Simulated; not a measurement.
**Notes on MnP**

```
Mn P
1.0
     5.87598    0.00000    0.00000
     0.00000    5.22320    0.00000
     0.00000    0.00000    3.15143
Mn P
4 4
Direct
  0.20000 0.00500 0.25000
  0.80000 0.99500 0.75000
  0.70000 0.49500 0.75000
  0.30000 0.50500 0.25000
  0.57000 0.19000 0.25000
  0.43000 0.81000 0.75000
  0.07000 0.31000 0.75000
  0.93000 0.69000 0.25000
```

The numbers come from plane-wave PAW DFT: r2SCAN, no spin polarisation, 500 eV, 6×6×10 Γ-centred k points, fermi-dirac occupations (width 0.1 eV). Nothing was relaxed.

Is it stable against the elements?

-0.41 eV an atom against the elements' usual phases (free molecules for gases, crystals otherwise, with no correction for O₂ or N₂), so it is bound against them; other compounds may still compete. Relaxing would lower it.

Give the Bader charges.

Bader charges in e: Mn +0.62, P -0.62. In the mean Mn gives up most and P takes most.

Metal or insulator?

It is a metal, with about 9.6 states/eV a cell as the mean within 0.25 eV of the Fermi level, mostly Mn d (93 %).

Which atom feels the largest force, and which way?

The largest is on P5 (and as large on other atoms): 0.21 eV/Å, components (-0.19, 0.09, 0.00). It makes 21° with the line to a nearest neighbour, Mn4 at 2.29 Å, pointing towards it.

Origin: a database entry at a rescaled volume. Caveats: no spin polarisation, so a magnetic state may lie lower; atoms or cell far from equilibrium.

The run behind this (8 atoms in its input) took 2.2 min of wall time on one thread (processor not recorded). The program was a development build.
